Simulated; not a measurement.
HfS2:

```xyz
3
Lattice="3.6397 0.0000 0.0000 -1.8198 3.1520 0.0000 0.0000 0.0000 6.0556" Properties=species:S:1:pos:R:3 pbc="T T T"
Hf    0.0000    0.0000    0.0000
S     0.0000    2.1014    1.4294
S     1.8198    1.0507    4.6262
```

The cell is a database's computed one.

- Program: an electronic-structure code
- Task: relaxation of cell and atoms
- Functional: LC-wPBE
- Potentials or basis: built-in PAW
- Cutoff: 420 eV (not typed: the program's choice for these potentials)
- k mesh: 4 × 4 × 3
- Occupations: fermi-dirac, width 0.05 eV
- Spin: no spin polarisation

At the start: volume 23.16 Å³/atom.

How do energy, volume and symmetry change on relaxing?

It ends after 7 steps and the volume is 24.47 Å³/atom (+5.7 %); space group P-3m1 (No. 164, to 0.05 Å).

Step by step:
```csv
step,energy change (eV),largest force (eV/Å),volume (Å³)
1,0.0000,0.1182,69.47
2,-0.0031,0.0129,70.29
3,-0.0051,0.0365,71.48
4,-0.0063,0.0135,72.70
5,-0.0064,0.0052,73.05
6,-0.0064,0.0008,73.40
7,-0.0076,0.0004,73.40
```

Final structure:
```
Hf S
1.0
     3.64668    0.00000    0.00000
    -1.82334    3.15812    0.00000
     0.00000    0.00000    6.37351
Hf S
1 2
Direct
  0.00000 0.00000 0.00000
  0.33333 0.66667 0.22288
  0.66667 0.33333 0.77712
```

Caveat: the k mesh is coarse (spacing up to 0.50 Å⁻¹), so the values aren't converged, least of all with exact exchange; the plane-wave basis is chosen anew once the cell has moved, so the energies of steps on either side of that aren't comparable; the PAW data sets come from PBE, with cores solved anew for the run's functional, which leaves a small shift of forces and pressure.

Timing: the LC-wPBE cell relaxation behind this (3 atoms in its input) needed 79 s of wall time on 2 threads of AMD EPYC 9R45 (Zen 5), with a peak memory of 1.1 GiB. Launch command: `dft run input.yaml --threads 2 --pin off --max-ram 5632MiB --backend cpu --events-out ev --progress --plain --runs-dir out`. The host was shared, and the program was a development build.
